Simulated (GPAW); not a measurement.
SiB6:

```
Si B
1.0
     4.13000    0.00000    0.00000
     0.00000    4.13000    0.00000
     0.00000    0.00000    4.13000
Si B
1 6
Direct
  0.00000 0.00000 0.00000
  0.50000 0.50000 0.79000
  0.50000 0.50000 0.21000
  0.50000 0.79000 0.50000
  0.79000 0.50000 0.50000
  0.50000 0.21000 0.50000
  0.21000 0.50000 0.50000
```

Base run:

* Program: GPAW 26.7.0
* Functional: PBEsol
* Dispersion: D3(BJ)
* Potentials or basis: PAW data sets generated in the run's folder for this functional
* Cutoff: 800 eV
* Basis: pw
* k mesh: 7 × 7 × 7
* Occupations: gaussian, width 0.05 eV
* Spin: no spin polarisation

Its results: band gap on the k mesh 0.48 eV, indirect (least direct gap 1.43 eV); pressure -1.1 GPa; largest force 2.631 eV/Å.

**Question.** The run is repeated on the same cell with these changes: dispersion from D3(BJ) to none. What comes out?

**Answer.** Band gap on the k mesh 0.48 eV, indirect (least direct gap 1.43 eV); pressure 1.5 GPa; largest force 2.636 eV/Å.

Dispersion adds attraction, which lowers the pressure at fixed volume and, as a term added to the energy, leaves the levels alone.

Caveats: forces of over 1 eV/Å show positions far from the minimum, so gaps and moduli don't describe the material at rest; an odd mesh through Γ misses points on the zone boundary, where band edges often lie (some runs).

Wall-clock times with 7 atoms in the input: PBEsol single point, 32 s; PBEsol+D3(BJ) band structure, 2.3 min. They ran on one thread of Arm Neoverse V2. The times give a sense of scale, and aren't a controlled comparison. The hosts were shared with other jobs, which can slow a run.
